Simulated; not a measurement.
## Point defect: S on a Si site in Si

The calculation used an electronic-structure code, DFT PBEsol, scalar-relativistic, plane waves, PAW. (420 eV cutoff, 3×3×3 k-mesh, Gaussian smearing of 0.02 eV, collinear spin in charge +1 alone)

Host crystal, relaxed:

```yaml
crystal:
  lattice:
    - [0.00000, 2.71692, 2.71692]
    - [2.71692, 0.00000, 2.71692]
    - [2.71692, 2.71692, 0.00000]
  atoms:
    - { symbol: Si, position: [0.75000, 0.75000, 0.75000] }
    - { symbol: Si, position: [0.50000, 0.50000, 0.50000] }
```

Supercell of 32 atoms, rows in host cell vectors: 1 -3 1; 1 1 -3; 1 1 1. Atoms relax at the host's cell from a start displaced at random by 0.06 Å near the defect, so other minima may exist. The cell is small, so energies carry finite-size errors of tenths of an eV. The host's Kohn–Sham gap is 0.46 eV.

Defect: S on a Si site, charge 0.

Command:

```bash
dft run input.yaml --threads 4 --pin off --max-ram 8192MiB --backend cpu --events-out ev --progress --plain --runs-dir out
```

The input:

```yaml
crystal:
  lattice:
    - [-5.4338342048, 5.4338342048, -5.4338342048]
    - [-5.4338342048, -5.4338342048, 5.4338342048]
    - [5.4338342048, 5.4338342048, 5.4338342048]
  atoms:
    - { symbol: S, position: [-0.0007093893, -0.0110155964, 0.7458904359] }
    - { symbol: Si, position: [0.75, 0.25, 0.75] }
    - { symbol: Si, position: [0.75, 0.0, 0.0] }
    - { symbol: Si, position: [0.5, 0.5, 0.75] }
    - { symbol: Si, position: [0.5, 0.25, 0.0] }
    - { symbol: Si, position: [0.5, 0.0, 0.25] }
    - { symbol: Si, position: [0.25, 0.75, 0.75] }
    - { symbol: Si, position: [0.25, 0.5, 0.0] }
    - { symbol: Si, position: [0.25, 0.25, 0.25] }
    - { symbol: Si, position: [0.25, 0.0, 0.5] }
    - { symbol: Si, position: [0.0, 0.75, 0.0] }
    - { symbol: Si, position: [0.0, 0.5, 0.25] }
    - { symbol: Si, position: [0.0, 0.25, 0.5] }
    - { symbol: Si, position: [0.75, 0.75, 0.25] }
    - { symbol: Si, position: [0.75, 0.5, 0.5] }
    - { symbol: Si, position: [0.5, 0.75, 0.5] }
    - { symbol: Si, position: [0.0009902583, 0.0032566479, 0.492480596] }
    - { symbol: Si, position: [0.75, 0.25, 0.5] }
    - { symbol: Si, position: [0.7547040377, 0.0052873167, 0.7540659322] }
    - { symbol: Si, position: [0.5, 0.5, 0.5] }
    - { symbol: Si, position: [0.5, 0.25, 0.75] }
    - { symbol: Si, position: [0.5, 0.0, 0.0] }
    - { symbol: Si, position: [0.25, 0.75, 0.5] }
    - { symbol: Si, position: [0.25, 0.5, 0.75] }
    - { symbol: Si, position: [0.2387619258, 0.2376660579, -0.0042546649] }
    - { symbol: Si, position: [0.25, 0.0, 0.25] }
    - { symbol: Si, position: [0.0146031356, 0.7628842017, 0.7481895878] }
    - { symbol: Si, position: [0.0, 0.5, 0.0] }
    - { symbol: Si, position: [0.0, 0.25, 0.25] }
    - { symbol: Si, position: [0.75, 0.75, 0.0] }
    - { symbol: Si, position: [0.75, 0.5, 0.25] }
    - { symbol: Si, position: [0.5, 0.75, 0.25] }
  host:
    lattice:
      - [0.0, 2.7169171024, 2.7169171024]
      - [2.7169171024, 0.0, 2.7169171024]
      - [2.7169171024, 2.7169171024, 0.0]
    atoms:
      - { symbol: Si, position: [0.75, 0.75, 0.75] }
      - { symbol: Si, position: [0.5, 0.5, 0.5] }
basis:
  ecutwfc: 420
  xc_grid: 2
kpoints:
  mp_grid: { grid: [3, 3, 3], shift: [0.0, 0.0, 0.0] }
hamiltonian:
  xc: pbesol
scf:
  occupations: { method: gaussian, width: 0.02 }
output:
  forces: true
  stress: false
  eigenvalues: true
  charged_corrections:
    defect_position: [0.0, 0.0, 0.75]
    epsilon: [[13.2922, 0.0, 0.0], [0.0, 13.2922, 0.0], [0.0, 0.0, 13.2922]]
  write_density: true
  write_potential: true
  elf: true
  volumetric_format: npy
relax:
  adjacent_minimum: "off"
  f_tol: 0.025
  max_steps: 45
```

From the output:

```
Warning: RAYON_NUM_THREADS=4 ignored (pool sized by the plan → 4); use --threads N
Crystal: 32 atoms, lattice volume = 641.770 Å³
Basis set: ecut = 420 eV, 12527 PW (Γ), exchange–correlation on 128×128×128 points (8 copies of the dense FFT grid, shifted against one another)
Bands: 97, of which v1, the nominal top of the filled ones, is band 65 counted from 1 (64 counted from 0)
Symmetry: 1 space group operations
Space group: P1 (ITA 1), of the structure as read, at distance tolerance 8.6e-5 Å
k-points: 14 of 27 (time reversal used)
relax step   1: F+E_penalty+E_count = -20149.64125127 eV  Δ(F+E_penalty+E_count) = +0.000e0 eV  max|allowed force component| = 2.391e0 eV/Å  Δτ_max = 0.0000 Å
relax step   2: F+E_penalty+E_count = -20150.03937365 eV  Δ(F+E_penalty+E_count) = -3.981e-1 eV  max|allowed force component| = 8.479e-1 eV/Å  Δτ_max = 0.1146 Å
relax step   3: F+E_penalty+E_count = -20150.12621390 eV  Δ(F+E_penalty+E_count) = -8.684e-2 eV  max|allowed force component| = 3.424e-2 eV/Å  Δτ_max = 0.1030 Å
relax step   4: F+E_penalty+E_count = -20150.12622043 eV  Δ(F+E_penalty+E_count) = -6.535e-6 eV  max|allowed force component| = 3.407e-2 eV/Å  Δτ_max = 0.0000 Å
relax step   5: F+E_penalty+E_count = -20150.12689991 eV  Δ(F+E_penalty+E_count) = -6.795e-4 eV  max|allowed force component| = 4.654e-3 eV/Å  Δτ_max = 0.0100 Å
SCF converged after 5 iterations
Free energy (F): -20150.126900 eV
E sigma→0 (E₀):  -20150.125015 eV
Fermi energy:    6.740433 eV
```

The relaxation gained 0.49 eV in 5 steps. It took 3 min on 4 threads of Arm Neoverse V1, with other jobs on the host, peak memory 1.8 GiB.